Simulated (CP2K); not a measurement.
## AlPt: equation of state with PBE

AlPt:

```xyz
2
Lattice="3.0915 0.0000 0.0000 0.0000 3.0915 0.0000 0.0000 0.0000 3.0915" Properties=species:S:1:pos:R:3 pbc="T T T"
Pt    1.5458    1.5458    1.5458
Al    0.0000    0.0000    0.0000
```

Measurements of this composition are mostly on another form, of space group No. 198.

```yaml
Program: CP2K 2026.2
Task: equation of state
Functional: PBE
Potentials_or_basis: POTENTIAL_UZH Pt GTH-PBE-q18, Al GTH-PBE-q3; TZVP-MOLOPT-PBE-GTH basis
Density_cutoff: 6123 eV
k_mesh: 9 × 9 × 9
Occupations: fermi-dirac, width 0.05 eV
Spin: no spin polarisation
```

```json
{"Equilibrium volume": "14.73 Å³/atom", "Bulk modulus": "186 GPa", "Pressure derivative of the bulk modulus": "4.8"}
```

Energy against volume, from the lowest point:
| volume (Å³/atom) | energy (meV/atom) |
| --- | --- |
| 13.888 | 31.06 |
| 14.183 | 12.49 |
| 14.478 | 2.45 |
| 14.774 | 0.00 |
| 15.069 | 4.32 |
| 15.365 | 14.68 |
| 15.660 | 30.33 |

All runs of the series together: 12 min on 1 thread of AMD EPYC 7R43 64-Core Processor (Zen 3) (shared host).

Caveat: the basis of atomic orbitals isn't converged, which shifts pressures, moduli and gaps. Spin-orbit coupling is left out, which matters for the levels of Pt.
